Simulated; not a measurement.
Structure: a 4-atom cell of SrAlGeH (P3m1) from a materials database, at its r2SCAN minimum. The symmetry is P3m1 (No. 156, trigonal); a = 4.241 Å, c = 4.983 Å in the conventional setting, 19.41 Å³ an atom. Sr has 3 H at 2.51 Å and 6 Ge at 3.29–3.71 Å; Al has 1 H at 1.73 Å and 3 Ge at 2.50 Å; Ge has 3 Al at 2.50 Å and 6 Sr at 3.29–3.71 Å; H has 1 Al at 1.73 Å and 3 Sr at 2.51 Å.

4 runs of a plane-wave code on this cell differ in the functional (and in the settings that go with it). Levels are in eV from each run's valence top; v1 is the last filled band, c1 the first empty one.

Run A, mean stress 0.0 GPa (compression positive):

| point | v2 | v1 | c1 | c2 |
| --- | --- | --- | --- | --- |
| Γ | -0.47 | -0.47 | 1.86 | 3.58 |
| M | -1.45 | -0.56 | 1.02 | 2.75 |
| K | -2.81 | -0.66 | 1.59 | 3.24 |

Run B, mean stress +0.1 GPa (compression positive):

| point | v2 | v1 | c1 | c2 |
| --- | --- | --- | --- | --- |
| Γ | -0.47 | -0.47 | 2.11 | 3.97 |
| M | -1.51 | -0.56 | 1.22 | 2.97 |
| K | -2.98 | -0.65 | 1.83 | 3.47 |

Run C, mean stress 0.0 GPa (compression positive):

| point | v2 | v1 | c1 | c2 |
| --- | --- | --- | --- | --- |
| Γ | -0.48 | -0.48 | 2.73 | 4.64 |
| M | -1.53 | -0.57 | 1.82 | 3.62 |
| K | -3.03 | -0.68 | 2.46 | 4.12 |

Run D, mean stress -3.0 GPa (compression positive):

| point | v2 | v1 | c1 | c2 |
| --- | --- | --- | --- | --- |
| Γ | -0.56 | -0.56 | 1.33 | 3.19 |
| M | -1.43 | -0.64 | 0.66 | 2.12 |
| K | -2.67 | -0.72 | 1.17 | 2.70 |

Q: Match the runs to LDA, r2SCAN, HSE06, PBE0.

A: A is r2SCAN, B is HSE06, C is PBE0, D is LDA. In order of the gap: LDA 0.59, r2SCAN 1.01, HSE06 1.21, PBE0 1.81 eV.

No spin polarisation and no zero-point or thermal motion.

The runs are scalar-relativistic, without spin-orbit coupling.

The program warns that its thresholds are loose for a hybrid's stress.

The meshes of the hybrids are coarse, so their gaps aren't converged to the digits shown.

Wall-clock times with 4 atoms in the input: LDA single point, 8.5 s; PBE band structure, 10 s; PBE relaxation, 13 s; r2SCAN single point, 18 s; r2SCAN relaxation, 28 s; PBE0 single point, 88 s; HSE06 single point, 88 s. They ran on 2 threads of Arm Neoverse V2. Launch command: `dft run input.yaml --threads 2 --pin off --max-ram 2211MiB --backend cpu --events-out ev --progress --plain --runs-dir out`. Each time covers all that its run computed. The hosts were shared, and the program was a development build.
